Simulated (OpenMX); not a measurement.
# Ag (Fm-3m) in OpenMX: further runs, part 2 of 3

OpenMX 3.8.5. The steps go on from the part before.

### 3 Atomic charges, PBE+U, collinear spin, ferromagnetic start (volume scaled by 1.15)

The input, Ag.dat:

```
System.CurrrentDirectory             ./
System.Name                          Ag
DATA.PATH                            ./DFT_DATA13
level.of.stdout                      1
level.of.fileout                     1
Species.Number                       1
<Definition.of.Atomic.Species
  Ag  Ag7.0-s3p2d2           Ag_PBE13
Definition.of.Atomic.Species>

<Hubbard.U.values
  Ag  1s 0.0 2s 0.0 3s 0.0 1p 0.0 2p 0.0 1d 4.5 2d 0.0
Hubbard.U.values>

Atoms.Number                         1
Atoms.SpeciesAndCoordinates.Unit     AU
<Atoms.SpeciesAndCoordinates
    1  Ag    0.0000000000    0.0000000000    0.0000000000   8.750  8.250  on
Atoms.SpeciesAndCoordinates>

Atoms.UnitVectors.Unit               AU
<Atoms.UnitVectors
     0.0000000000    4.0443310683    4.0443310683
     4.0443310683    0.0000000000    4.0443310683
     4.0443310683    4.0443310683    0.0000000000
Atoms.UnitVectors>

scf.XcType                           GGA-PBE
scf.SpinPolarization                 on
scf.Hubbard.U                        on
scf.Hubbard.Occupation               dual
scf.ElectronicTemperature            580.226
scf.energycutoff                     400.0
scf.maxIter                          120
scf.EigenvalueSolver                 band
scf.Kgrid                            9 9 9
scf.Mixing.Type                      rmm-diisk
scf.Init.Mixing.Weight               0.05
scf.Min.Mixing.Weight                0.001
scf.Max.Mixing.Weight                0.3
scf.Mixing.History                   25
scf.Mixing.StartPulay                8
scf.criterion                        1.0e-7
MD.Type                              nomd
Voronoi.charge                       on
Energy.Decomposition                 on
```

Potentials or basis: OpenMX 2013 PBE set, Ag7.0-s3p2d2, grid cutoff 400 Ry.

The run is started by

```bash
$ openmx Ag.dat -nt 1 > Ag.std
```

Ag.out:

```text
Required cutoff energy (Ryd) for 3D-grids = 400.0000
      Used cutoff energy (Ryd) for 3D-grids = 407.2960, 407.2960, 407.2960
  Num. of grids of a-, b-, and c-axes = 30, 30, 30

  Num.Grid1.    30
  Num.Grid2.    30
  Num.Grid3.    30

  Cell_Volume =    132.303122646297 (Bohr^3)
  GridVol     =      0.004900115654 (Bohr^3)
  Cell vectors (bohr) of the grid cell (gtv)
    gtv_a =  0.000000000000,  0.134811035610,  0.134811035610
    gtv_b =  0.134811035610,  0.000000000000,  0.134811035610
    gtv_c =  0.134811035610,  0.134811035610,  0.000000000000
    |gtv_a| =  0.190651594917
    |gtv_b| =  0.190651594917
    |gtv_c| =  0.190651594917

***********************************************************

***********************************************************
                  SCF history at MD= 1
***********************************************************

   SCF=   1  NormRD=  1.000000000000  Uele= -15.811211139973
   SCF=   2  NormRD=  1.162065212905  Uele= -16.530699897411
   SCF=   3  NormRD=  1.157797419302  Uele= -16.709319974384
   SCF=   4  NormRD=  0.771232986752  Uele= -16.927913638470
   SCF=   5  NormRD=  0.544881543190  Uele= -17.014290142896
   SCF=   6  NormRD=  0.392118183958  Uele= -17.049427991863
   SCF=   7  NormRD=  0.283792981888  Uele= -17.064178122158
   SCF=   8  NormRD=  0.141292054519  Uele= -17.070645503613
   SCF=   9  NormRD=  0.030977799982  Uele= -17.076789401093
   SCF=  10  NormRD=  0.014084469900  Uele= -17.080733683507
   SCF=  11  NormRD=  0.008025965323  Uele= -17.081590524318
   SCF=  12  NormRD=  0.002748826263  Uele= -17.081514100560
   SCF=  13  NormRD=  0.002247417739  Uele= -17.081575757033
   SCF=  14  NormRD=  0.000554651870  Uele= -17.081561238685
   SCF=  15  NormRD=  0.000166231476  Uele= -17.081561128202
   SCF=  16  NormRD=  0.000021944213  Uele= -17.081561092604

***********************************************************
        Total energy (Hartree) at MD = 1
***********************************************************

  Uele.        -17.081561092604

  Ukin.         49.858525795176
  UH0.       -1281.801454378300
  UH1.           0.002009528289
  Una.         -36.942173125112
  Unl.         -12.418948839842
  Uxc0.         -7.992210047157
  Uxc1.         -7.992210541797
  Ucore.      1183.179027861506
  Uhub.         -0.002040497611
  Ucs.           0.000000000000
  Uzs.           0.000000000000
  Uzo.           0.000000000000
  Uef.           0.000000000000
  UvdW           0.000000000000
  Utot.       -114.109474244848

  Note:
[... 19 lines left out ...]
  (see also PRB 72, 045121(2005) for the energy contributions)

  Chemical potential (Hartree)      -0.148271761010

***********************************************************
[... 223 lines left out ...]
  pz          0  -0.0000 -0.0000 -0.0000 -0.0000  0.0000  0.0000  0.0000 -0.0135
  px          1  -0.0000 -0.0000 -0.0000 -0.0000 -0.0000 -0.0000 -0.0000  0.5765
  py          1  -0.0000 -0.0000  0.0000  0.0000 -0.0000  0.0000 -0.0000  0.5786
  pz          1   0.0000  0.0000 -0.0000  0.0000 -0.0000 -0.0000 -0.0000  0.5765
  d3z^2-r^2   0   0.0000 -0.0003  0.0004  0.0000 -0.0002  0.0002  0.0000 -0.0000
  dx^2-y^2    0  -0.0000 -0.0004 -0.0003 -0.0000  0.0002  0.0002 -0.0000  0.0000
  dxy         0   0.0001 -0.0001  0.0002  0.0003 -0.0054  0.0045 -0.0051  0.0000
  dxz         0   0.0001  0.0002  0.0000  0.0003 -0.0012 -0.0070 -0.0051  0.0000
[... 16 lines left out ...]
  px          1   0.6906  0.4362 -0.0000 -0.0000 -0.0000  0.0135 -0.0116  0.0152
  py          1  -0.7221  0.3785 -0.0000 -0.0000 -0.0000  0.0135  0.0190  0.0025
  pz          1   0.0342 -0.8160  0.0000  0.0000 -0.0000  0.0135 -0.0073 -0.0177
  d3z^2-r^2   0  -0.0000 -0.0000 -0.0000  0.0143  0.0020  0.0000  0.0000  0.0000
  dx^2-y^2    0   0.0000  0.0000 -0.0000  0.0020 -0.0143 -0.0000 -0.0000  0.0000
  dxy         0  -0.0000  0.0000  0.0003 -0.8084 -0.1141 -0.0000 -0.0000 -0.0000
  dxz         0   0.0000 -0.0000  0.0003  0.5030 -0.6429 -0.0000  0.0000  0.0000
  dyz         0  -0.0000 -0.0000  0.0003  0.3053  0.7572  0.0000  0.0000 -0.0000
  d3z^2-r^2   1   0.0000  0.0000  0.0000  0.0003  0.0000  0.0000  0.0000  0.0000
  dx^2-y^2    1  -0.0000 -0.0000  0.0000  0.0000 -0.0003 -0.0000  0.0000  0.0000
  dxy         1   0.0000 -0.0000  0.0001  0.0070  0.0010  0.0000  0.0000  0.0000
  dxz         1  -0.0000  0.0000  0.0001 -0.0044  0.0056  0.0000 -0.0000 -0.0000
  dyz         1   0.0000  0.0000  0.0001 -0.0026 -0.0066 -0.0000 -0.0000  0.0000

                   17      18      19
  Individual      0.9999  1.0066  1.0066

  s           0   0.0006  0.0000 -0.0000
  s           1   0.0001 -0.0000 -0.0000
  s           2   0.0001  0.0000  0.0000
  px          0  -0.0000 -0.0000 -0.0000
  py          0   0.0000  0.0000  0.0000
  pz          0   0.0000  0.0000 -0.0000
  px          1  -0.0000 -0.0000 -0.0000
  py          1   0.0000  0.0000  0.0000
  pz          1   0.0000  0.0000 -0.0000
  d3z^2-r^2   0  -0.0000 -0.1989 -0.9799
  dx^2-y^2    0  -0.0000  0.9799 -0.1989
  dxy         0  -0.5773 -0.0024 -0.0116
  dxz         0  -0.5774 -0.0089  0.0078
  dyz         0  -0.5773  0.0112  0.0038
  d3z^2-r^2   1   0.0000  0.0001  0.0005
  dx^2-y^2    1   0.0000 -0.0005  0.0001
  dxy         1   0.0051  0.0001  0.0003
  dxz         1   0.0052  0.0003 -0.0002
  dyz         1   0.0052 -0.0003 -0.0001

***********************************************************
            Decomposed energies in Hartree unit
***********************************************************

  Total energy (Hartree) = -114.109474256083502

  Decomposed energies (Hartree) with respect to atom

                Utot              Ukin       Una        Unl         UH1       Uxc        Ucore+UH0   Uef        Uhub       Ucs        Uzs        Uzo        Uvdw
     1   Ag   -114.109474256084   49.85853  -36.94217  -12.41895    0.00201  -15.98442  -98.62243    0.00000   -0.00204    0.00000    0.00000    0.00000    0.00000

  Decomposed energies (Hartree) with respect to atomic orbital

    1   Ag          Utot       Ukin       Una        Unl         UH1       Uxc        Ucore+UH0  Uef        Uhub       Ucs        Uzs        Uzo        Uvdw
            multiple
  s           0    -5.51955    0.09364   -0.18572    0.15636    0.01344   -0.40660   -5.19065    0.00000    0.00000    0.00000    0.00000    0.00000    0.00000
  s           1    -5.36172    0.01040    0.00995   -0.02373    0.01247   -0.18015   -5.19065    0.00000    0.00000    0.00000    0.00000    0.00000    0.00000
  s           2    -5.35702   -0.01681    0.01115    0.00290    0.01245   -0.17605   -5.19065    0.00000    0.00000    0.00000    0.00000    0.00000    0.00000
  px          0    -9.10152    5.66854   -5.91542   -1.69058   -0.02500   -1.94841   -5.19065    0.00000    0.00000    0.00000    0.00000    0.00000    0.00000
  py          0    -9.10152    5.66854   -5.91542   -1.69058   -0.02500   -1.94841   -5.19065    0.00000    0.00000    0.00000    0.00000    0.00000    0.00000
  pz          0    -9.10152    5.66854   -5.91542   -1.69058   -0.02500   -1.94841   -5.19065    0.00000    0.00000    0.00000    0.00000    0.00000    0.00000
  px          1    -5.37935    0.04620   -0.03606    0.00305    0.01250   -0.21438   -5.19065    0.00000    0.00000    0.00000    0.00000    0.00000    0.00000
  py          1    -5.37935    0.04620   -0.03606    0.00305    0.01250   -0.21438   -5.19065    0.00000    0.00000    0.00000    0.00000    0.00000    0.00000
  pz          1    -5.37935    0.04620   -0.03606    0.00305    0.01250   -0.21438   -5.19065    0.00000    0.00000    0.00000    0.00000    0.00000    0.00000
  d3z^2-r^2   0    -5.51794    6.66733   -3.85930   -1.53837   -0.01232   -1.58354   -5.19065    0.00000   -0.00110    0.00000    0.00000    0.00000    0.00000
  dx^2-y^2    0    -5.51794    6.66733   -3.85930   -1.53837   -0.01232   -1.58354   -5.19065    0.00000   -0.00110    0.00000    0.00000    0.00000    0.00000
  dxy         0    -5.52124    6.60192   -3.82553   -1.52157   -0.01273   -1.57273   -5.19065    0.00000    0.00005    0.00000    0.00000    0.00000    0.00000
  dxz         0    -5.52124    6.60192   -3.82553   -1.52157   -0.01273   -1.57273   -5.19065    0.00000    0.00005    0.00000    0.00000    0.00000    0.00000
  dyz         0    -5.52124    6.60191   -3.82552   -1.52157   -0.01273   -1.57273   -5.19065    0.00000    0.00005    0.00000    0.00000    0.00000    0.00000
  d3z^2-r^2   1    -5.36434   -0.11281    0.06158    0.03118    0.01283   -0.16646   -5.19065    0.00000    0.00000    0.00000    0.00000    0.00000    0.00000
  dx^2-y^2    1    -5.36434   -0.11281    0.06158    0.03118    0.01283   -0.16646   -5.19065    0.00000    0.00000    0.00000    0.00000    0.00000    0.00000
  dxy         1    -5.36676   -0.09591    0.04964    0.02907    0.01276   -0.17168   -5.19065    0.00000    0.00000    0.00000    0.00000    0.00000    0.00000
  dxz         1    -5.36676   -0.09591    0.04964    0.02907    0.01276   -0.17168   -5.19065    0.00000    0.00000    0.00000    0.00000    0.00000    0.00000
  dyz         1    -5.36676   -0.09591    0.04964    0.02907    0.01276   -0.17168   -5.19065    0.00000    0.00000    0.00000    0.00000    0.00000    0.00000

***********************************************************
       xyz-coordinates (Ang) and forces (Hartree/Bohr)
***********************************************************

<coordinates.forces
  1
    1    Ag     0.00000   0.00000   0.00000  -0.000000000000 -0.000000000000 -0.000000000000
coordinates.forces>

***********************************************************
       Fractional coordinates of the final structure
***********************************************************

     1     Ag     0.00000000000000   0.00000000000000   0.00000000000000
```

Results:

| Quantity | Value |
| --- | --- |
| Free energy | -3105.0779 eV |
| Band gap on the k mesh | none (metal or under the smearing width) |
| Net moment | 0.00 μB per cell |

Levels at points of the mesh, in eV from the Fermi level:
Spin up:
```tsv
k point	band 6	band 7	band 8	band 9	band 10	band 11	band 12	band 13
(0.00, 0.00, 0.00)	-6.62	-6.62	-5.90	-5.90	23.02	23.02	23.04	34.43
```
Spin down:
```tsv
k point	band 5	band 6	band 7	band 8	band 9	band 10	band 11	band 12	band 13	band 14
(0.00, 0.00, 0.00)	-6.64	-6.62	-6.62	-5.90	-5.90	23.02	23.02	23.04	34.43	53.77
```

Caveat: U acts on the first radial function of the shell alone, so its value doesn't carry over to other programs; the basis of atomic orbitals isn't converged, which shifts pressures, moduli and gaps; the U is typed as a test and isn't derived for this compound.

### 4 Density of states, LDA (volume scaled by 1.25)

The input, Ag.dat:

```
System.CurrrentDirectory             ./
System.Name                          Ag
DATA.PATH                            ./DFT_DATA13
level.of.stdout                      1
level.of.fileout                     1
Species.Number                       1
<Definition.of.Atomic.Species
  Ag  Ag7.0-s3p2d1           Ag_CA13
Definition.of.Atomic.Species>

Atoms.Number                         1
Atoms.SpeciesAndCoordinates.Unit     FRAC
<Atoms.SpeciesAndCoordinates
    1  Ag    0.0000000000    0.0000000000    0.0000000000   8.500  8.500
Atoms.SpeciesAndCoordinates>

Atoms.UnitVectors.Unit               Ang
<Atoms.UnitVectors
     0.0000000000    2.2004857315    2.2004857315
     2.2004857315    0.0000000000    2.2004857315
     2.2004857315    2.2004857315    0.0000000000
Atoms.UnitVectors>

scf.XcType                           LDA
scf.SpinPolarization                 off
scf.ElectronicTemperature            580.226
scf.energycutoff                     90.0
scf.maxIter                          100
scf.EigenvalueSolver                 band
scf.Kgrid                            11 11 11
scf.Mixing.Type                      rmm-diisk
scf.Init.Mixing.Weight               0.05
scf.Min.Mixing.Weight                0.001
scf.Max.Mixing.Weight                0.3
scf.Mixing.History                   25
scf.Mixing.StartPulay                8
scf.criterion                        1.0e-8
scf.stress.tensor                    on
MD.Type                              nomd
Dos.fileout                          on
Dos.Erange                           -20.0 10.0
Dos.Kgrid                            14 14 14
scf.BufferL.VNA                      3
scf.RadialF.VNA                      8
```

The input, dos.in:

```
2
0.05
1
```

The input, pdos.in:

```
2
0.05
2
1
```

Potentials or basis: OpenMX 2013 LDA set, Ag7.0-s3p2d1, grid cutoff 90 Ry.

The run is started by

```bash
$ openmx Ag.dat -nt 1 > Ag.std
$ DosMain Ag.Dos.val Ag.Dos.vec < dos.in
$ DosMain Ag.Dos.val Ag.Dos.vec < pdos.in
```

Ag.out:

```text
Required cutoff energy (Ryd) for 3D-grids = 90.0000
      Used cutoff energy (Ryd) for 3D-grids = 96.3183, 96.3183, 96.3183
  Num. of grids of a-, b-, and c-axes = 15, 15, 15

  Num.Grid1.    15
  Num.Grid2.    15
  Num.Grid3.    15

  Cell_Volume =    143.807710951389 (Bohr^3)
  GridVol     =      0.042609692134 (Bohr^3)
  Cell vectors (bohr) of the grid cell (gtv)
    gtv_a =  0.000000000000,  0.277221004954,  0.277221004954
    gtv_b =  0.277221004954,  0.000000000000,  0.277221004954
    gtv_c =  0.277221004954,  0.277221004954,  0.000000000000
    |gtv_a| =  0.392049704981
    |gtv_b| =  0.392049704981
    |gtv_c| =  0.392049704981

***********************************************************

***********************************************************
                  SCF history at MD= 1
***********************************************************

   SCF=   1  NormRD=  1.000000000000  Uele= -15.834081891317
   SCF=   2  NormRD=  0.173103148544  Uele= -15.898751569541
   SCF=   3  NormRD=  0.157000059113  Uele= -15.955591901480
   SCF=   4  NormRD=  0.077179601017  Uele= -16.247233227099
   SCF=   5  NormRD=  0.038892592340  Uele= -16.396824229863
   SCF=   6  NormRD=  0.020950174242  Uele= -16.471193847851
   SCF=   7  NormRD=  0.012237147331  Uele= -16.508920573369
   SCF=   8  NormRD=  0.007743611110  Uele= -16.528339935740
[... 121 lines left out ...]

  Total spin moment (muB)   0.000000000

                    Up spin      Down spin     Sum           Diff
      1   Ag      8.500000000  8.500000000  17.000000000   0.000000000

 Sum of MulP: up   =     8.50000 down          =     8.50000
              total=    17.00000 ideal(neutral)=    17.00000

  Decomposed Mulliken populations

    1   Ag          Up spin      Down spin     Sum           Diff
            multiple
  s           0    0.419173004  0.419173004   0.838346007   0.000000000
   sum over m      0.419173004  0.419173004   0.838346007   0.000000000
  s           1   -0.001649941 -0.001649941  -0.003299882   0.000000000
   sum over m     -0.001649941 -0.001649941  -0.003299882   0.000000000
  s           2    0.000353049  0.000353049   0.000706099   0.000000000
   sum over m      0.000353049  0.000353049   0.000706099   0.000000000
   sum over m+mul  0.417876112  0.417876112   0.835752224   0.000000000
  px          0    0.999728035  0.999728035   1.999456070   0.000000000
  py          0    0.999728035  0.999728035   1.999456069   0.000000000
  pz          0    0.999728035  0.999728035   1.999456069   0.000000000
   sum over m      2.999184104  2.999184104   5.998368208   0.000000000
  px          1    0.060116684  0.060116684   0.120233369   0.000000000
  py          1    0.060116562  0.060116562   0.120233125   0.000000000
  pz          1    0.060116269  0.060116269   0.120232538   0.000000000
   sum over m      0.180349515  0.180349515   0.360699031   0.000000000
   sum over m+mul  3.179533619  3.179533619   6.359067239   0.000000000
  d3z^2-r^2   0    0.985931637  0.985931637   1.971863273   0.000000000
  dx^2-y^2    0    0.985931503  0.985931503   1.971863006   0.000000000
  dxy         0    0.976909178  0.976909178   1.953818355   0.000000000
  dxz         0    0.976909002  0.976909002   1.953818005   0.000000000
  dyz         0    0.976908949  0.976908949   1.953817898   0.000000000
   sum over m      4.902590269  4.902590269   9.805180538   0.000000000
   sum over m+mul  4.902590269  4.902590269   9.805180538   0.000000000

***********************************************************
       xyz-coordinates (Ang) and forces (Hartree/Bohr)
***********************************************************

<coordinates.forces
  1
    1    Ag     0.00000   0.00000   0.00000  -0.000000000001  0.000000000000  0.000000000000
coordinates.forces>

***********************************************************
       Fractional coordinates of the final structure
***********************************************************

     1     Ag     0.00000000000000   0.00000000000000   0.00000000000000
```

Ag.std:

```text
*******************************************************
 Welcome to OpenMX   Ver. 3.8.5
 Copyright (C), 2002-2014, T. Ozaki
 OpenMX comes with ABSOLUTELY NO WARRANTY.
 This is free software, and you are welcome to
 redistribute it under the constitution of the GNU-GPL.
*******************************************************
[... 208 lines left out ...]
  Uzs   =       0.000000000000
  Uzo   =       0.000000000000
  Uef   =       0.000000000000
  UvdW  =       0.000000000000
  Utot  =    -114.053397427281

*******************************************************
             MD or geometry opt. at MD = 1
*******************************************************

outputting data on grids to files...

The calculation was normally finished.
```

These settings aren't checked as converged (typed here: scf.energycutoff = 90; scf.BufferL.VNA = 3; scf.RadialF.VNA = 8): the numbers below hold their error.

Results:

```yaml
Free_energy: -3103.5544 eV
Pressure: -16.4 GPa
Band_gap_on_the_k_mesh: none (metal or under the smearing width)
```

Caveat: the real-space grid is coarse for these elements, which adds noise of up to some 20 meV/atom to energies and shifts forces, pressures and volumes; the basis of atomic orbitals isn't converged, which shifts pressures, moduli and gaps.

(Part 2 of 3 ends here.)
